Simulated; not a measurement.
## Mg2FeH6 (Fm-3m) under several functionals

Plane-wave DFT with scalar-relativistic PAW potentials. The same structure was relaxed (cell and atoms, symmetry kept) in separate runs at each level. No spin polarisation.

| level | cutoff (eV) | k mesh | V (Å³/atom) | a (Å) | gap (eV) | B0 (GPa) |
| --- | --- | --- | --- | --- | --- | --- |
| LDA | 420 | 8×8×8 | 6.876 | 6.279 | 1.79 | 89 |
| PBE+D3(BJ) | 420 | 8×8×8 | 6.942 | 6.299 | 1.91 | – |
| PBEsol | 420 | 8×8×8 | 7.094 | 6.345 | 1.80 | – |
| PBE | 420 | 8×8×8 | 7.296 | 6.404 | 1.88 | – |

Problem. Where does r2SCAN (500 eV, k mesh 8×8×8) fall?

Solution. V (Å³/atom) 7.143, a (Å) 6.359, gap (eV) 2.48, B0 (GPa) 85. Its volume is between those of PBEsol and PBE. The usual order of volumes, LDA < PBEsol < PBE, holds here (6.876, 7.094, 7.296 Å³/atom). As a rule LDA overbinds; PBEsol, built on the gradient expansion of slowly varying densities, lies between LDA and PBE; PBE's stronger gradient term for exchange weakens bonds. Adding D3 to PBE changes the volume by -4.9 %; the term is attractive, so it pulls cells in. In ionic crystals its C6 for cations, set by coordination number and not by charge, is often too large, so it can pull in too far. r2SCAN lies 2.1 % under PBE in volume. B0 goes from 88.6 to 85.3 GPa as the volume grows by 3.9 %; on one curve with B' = 3.8 the volume alone, B ∝ V^(−B'), would give 76.6 GPa, and the rest of the difference is the functional's own stiffness. Each gap belongs to its own cell, so it mixes the functional's effect with that of the volume; gaps are the least found on the k mesh or on a band path.

Wall-clock times with 9 atoms in the input, where recorded: PBEsol cell relaxation, 11 s; LDA relaxation (4 runs), 12 to 14 s each; PBE cell relaxation, 14 s; PBE+D3(BJ) cell relaxation, 15 s; LDA cell relaxation, 24 s; r2SCAN relaxation (7 runs), 14 to 47 s each; r2SCAN cell relaxation, 48 s. They ran on 2 threads of various Arm Neoverse and Intel Xeon processors. Each time covers all that its run computed. The hosts were shared with other jobs. The program was a development build.
